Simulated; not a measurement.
Ga vacancy in GaP

Level of theory: DFT PBE, scalar-relativistic, plane waves, PAW. Run with 420 eV cutoff, 1×1×1 k-mesh, Gaussian smearing of 0.01 eV, collinear spin.

Host crystal, relaxed:

```
Ga P
1.0
     3.88110    0.00000    0.00000
    -1.94055    3.36113    0.00000
     0.00000    0.00000    6.39383
Ga P
2 2
Direct
  0.66667 0.33333 0.49995
  0.33333 0.66667 0.99995
  0.66667 0.33333 0.87405
  0.33333 0.66667 0.37405
```

Supercell of 72 atoms, rows in host cell vectors: 0 -3 0; -3 0 0; 0 0 -2. Atoms relax at the host's cell, keeping the symmetry that the supercell leaves at the site. The cell is small, so energies carry finite-size errors of tenths of an eV. The zone centre alone is far too coarse a mesh for this cell, so the numbers show that error and aren't the defect's converged properties. The host's Kohn–Sham gap is 1.29 eV.

Defect: Ga vacancy, charge -1.

Command:

```bash
dft run input.yaml --threads 4 --pin off --max-ram 10240MiB --backend cpu --events-out ev --progress --plain --runs-dir out
```

The input:

```yaml
crystal:
  lattice:
    - [5.8216462008, -10.0833870035, 0.0]
    - [-11.6432924016, 0.0, 0.0]
    - [0.0, 0.0, -12.7876508143]
  atoms:
    - { symbol: Ga, position: [0.5555555556, 0.4444444444, 0.7472105249] }
    - { symbol: Ga, position: [0.2251932412, 0.4447189083, 0.2485737104] }
    - { symbol: Ga, position: [0.2228689285, 0.4442669219, 0.7500668081] }
    - { symbol: Ga, position: [0.8861923338, 0.4447189083, 0.2485737104] }
    - { symbol: Ga, position: [0.8880646601, 0.4442669219, 0.7500668081] }
    - { symbol: Ga, position: [0.5552810917, 0.1138076662, 0.2485737104] }
    - { symbol: Ga, position: [0.5557330781, 0.1119353399, 0.7500668081] }
    - { symbol: Ga, position: [0.2251932412, 0.1138076662, 0.2485737104] }
    - { symbol: Ga, position: [0.2228689285, 0.1119353399, 0.7500668081] }
    - { symbol: Ga, position: [0.8888888889, 0.1111111111, 0.2492135521] }
    - { symbol: Ga, position: [0.8888888889, 0.1111111111, 0.7499304475] }
    - { symbol: Ga, position: [0.5552810917, 0.7748067588, 0.2485737104] }
    - { symbol: Ga, position: [0.5557330781, 0.7771310715, 0.7500668081] }
    - { symbol: Ga, position: [0.2222222222, 0.7777777778, 0.2486195745] }
    - { symbol: Ga, position: [0.2222222222, 0.7777777778, 0.7495337459] }
    - { symbol: Ga, position: [0.8861923338, 0.7748067588, 0.2485737104] }
    - { symbol: Ga, position: [0.8880646601, 0.7771310715, 0.7500668081] }
    - { symbol: Ga, position: [0.4506448277, 0.5493551723, 0.0021622296] }
    - { symbol: Ga, position: [0.4433820195, 0.5566179805, 0.4957824444] }
    - { symbol: Ga, position: [0.1108319541, 0.5549972414, -0.0005912603] }
    - { symbol: Ga, position: [0.1110904013, 0.5555141359, 0.4993204529] }
    - { symbol: Ga, position: [0.7653770113, 0.5493551723, 0.0021622296] }
    - { symbol: Ga, position: [0.7799026277, 0.5566179805, 0.4957824444] }
    - { symbol: Ga, position: [0.4506448277, 0.2346229887, 0.0021622296] }
    - { symbol: Ga, position: [0.4433820195, 0.2200973723, 0.4957824444] }
    - { symbol: Ga, position: [0.1116854311, 0.2225093822, 0.0004340707] }
    - { symbol: Ga, position: [0.1112022468, 0.2222677901, 0.4995051793] }
    - { symbol: Ga, position: [0.7774906178, 0.2225093822, 0.0004340707] }
    - { symbol: Ga, position: [0.7777322099, 0.2222677901, 0.4995051793] }
    - { symbol: Ga, position: [0.4450027586, 0.8891680459, -0.0005912603] }
    - { symbol: Ga, position: [0.4444858641, 0.8889095987, 0.4993204529] }
    - { symbol: Ga, position: [0.1108319541, 0.8891680459, -0.0005912603] }
    - { symbol: Ga, position: [0.1110904013, 0.8889095987, 0.4993204529] }
    - { symbol: Ga, position: [0.7774906178, 0.8883145689, 0.0004340707] }
    - { symbol: Ga, position: [0.7777322099, 0.8887977532, 0.4995051793] }
    - { symbol: P, position: [0.5555555556, 0.4444444444, 0.0870039086], spin: 0.5 }
    - { symbol: P, position: [0.5555555556, 0.4444444444, 0.5610156799] }
    - { symbol: P, position: [0.2237866178, 0.4449210982, 0.0624810248] }
    - { symbol: P, position: [0.2220089304, 0.4443719095, 0.5635308341] }
    - { symbol: P, position: [0.8878011471, 0.4449210982, 0.0624810248] }
    - { symbol: P, position: [0.8890296457, 0.4443719095, 0.5635308341] }
    - { symbol: P, position: [0.5550789018, 0.1121988529, 0.0624810248] }
    - { symbol: P, position: [0.5556280905, 0.1109703543, 0.5635308341] }
    - { symbol: P, position: [0.2237866178, 0.1121988529, 0.0624810248] }
    - { symbol: P, position: [0.2220089304, 0.1109703543, 0.5635308341] }
    - { symbol: P, position: [0.8888888889, 0.1111111111, 0.0631163301] }
    - { symbol: P, position: [0.8888888889, 0.1111111111, 0.563172371] }
    - { symbol: P, position: [0.5550789018, 0.7762133822, 0.0624810248] }
    - { symbol: P, position: [0.5556280905, 0.7779910696, 0.5635308341] }
    - { symbol: P, position: [0.2222222222, 0.7777777778, 0.0624358847] }
    - { symbol: P, position: [0.2222222222, 0.7777777778, 0.5628952144] }
    - { symbol: P, position: [0.8878011471, 0.7762133822, 0.0624810248] }
    - { symbol: P, position: [0.8890296457, 0.7779910696, 0.5635308341] }
    - { symbol: P, position: [0.4452802898, 0.5547197102, 0.3123216467], spin: 0.5 }
    - { symbol: P, position: [0.4448217339, 0.5551782661, 0.8142476554] }
    - { symbol: P, position: [0.1110608055, 0.5554549444, 0.312619008] }
    - { symbol: P, position: [0.1111255111, 0.5555843555, 0.8128262151] }
    - { symbol: P, position: [0.7761060871, 0.5547197102, 0.3123216467], spin: 0.5 }
    - { symbol: P, position: [0.7770231989, 0.5551782661, 0.8142476554] }
    - { symbol: P, position: [0.4452802898, 0.2238939129, 0.3123216467], spin: 0.5 }
    - { symbol: P, position: [0.4448217339, 0.2229768011, 0.8142476554] }
    - { symbol: P, position: [0.1114464079, 0.2223898706, 0.3129366654] }
    - { symbol: P, position: [0.1109126126, 0.222122973, 0.81374025] }
    - { symbol: P, position: [0.7776101294, 0.2223898706, 0.3129366654] }
    - { symbol: P, position: [0.777877027, 0.222122973, 0.81374025] }
    - { symbol: P, position: [0.4445450556, 0.8889391945, 0.312619008] }
    - { symbol: P, position: [0.4444156445, 0.8888744889, 0.8128262151] }
    - { symbol: P, position: [0.1110608055, 0.8889391945, 0.312619008] }
    - { symbol: P, position: [0.1111255111, 0.8888744889, 0.8128262151] }
    - { symbol: P, position: [0.7776101294, 0.8885535921, 0.3129366654] }
    - { symbol: P, position: [0.777877027, 0.8890873874, 0.81374025] }
  host:
    lattice:
      - [3.8810974672, 0.0, 0.0]
      - [-1.9405487336, 3.3611290012, 0.0]
      - [0.0, 0.0, 6.3938254072]
    atoms:
      - { symbol: Ga, position: [0.6666666667, 0.3333333333, 0.4999503395] }
      - { symbol: Ga, position: [0.3333333333, 0.6666666667, -4.96605e-05] }
      - { symbol: P, position: [0.6666666667, 0.3333333333, 0.8740496605] }
      - { symbol: P, position: [0.3333333333, 0.6666666667, 0.3740496605] }
total_charge: -1
basis:
  ecutwfc: 420
  xc_grid: 2
kpoints:
  mp_grid: { grid: [1, 1, 1], shift: [0.0, 0.0, 0.0] }
hamiltonian:
  xc: pbe
scf:
  occupations: { method: gaussian, width: 0.01 }
output:
  forces: true
  stress: false
  eigenvalues: true
  populations: true
  charged_corrections:
    defect_position: [0.55555556, 0.44444444, 0.25002483]
    epsilon: [[12.175, 0.0, 0.0], [0.0, 12.175, 0.0], [0.0, 0.0, 12.9624]]
magnetization:
  spin_polarized: true
relax:
  adjacent_minimum: "off"
  f_tol: 0.025
  max_steps: 45
```

From the output:

```
Warning: RAYON_NUM_THREADS=4 ignored (pool sized by the plan → 4); use --threads N
Crystal: 71 atoms, lattice volume = 1501.319 Å³
Basis set: ecut = 420 eV, 29401 PW (Γ), exchange–correlation on 160×160×180 points (8 copies of the dense FFT grid, shifted against one another)
Bands: 390, of which v1, the nominal top of the filled ones, is band 318 counted from 1 (317 counted from 0)
Symmetry: 6 space group operations
Space group: P3m1 (ITA 156), of the structure as read, at distance tolerance 1.1e-4 Å
k-points: 1
relax step   1: F+E_penalty+E_count = -159621.47117668 eV  Δ(F+E_penalty+E_count) = +0.000e0 eV  max|allowed force component| = 1.830e-1 eV/Å  Δτ_max = 0.0000 Å
relax step   2: F+E_penalty+E_count = -159621.47925466 eV  Δ(F+E_penalty+E_count) = -8.078e-3 eV  max|allowed force component| = 6.293e-2 eV/Å  Δτ_max = 0.0267 Å
relax step   3: F+E_penalty+E_count = -159621.48037788 eV  Δ(F+E_penalty+E_count) = -1.123e-3 eV  max|allowed force component| = 6.981e-3 eV/Å  Δτ_max = 0.0132 Å
SCF converged after 6 iterations
Free energy (F): -159621.480378 eV
E sigma→0 (E₀):  -159621.480378 eV
Fermi energy:    6.963539 eV
```

The relaxation gained 0.01 eV in 3 steps. Time: 2.2 min on 4 threads of Arm Neoverse V1 (shared host), peak memory 3.2 GiB.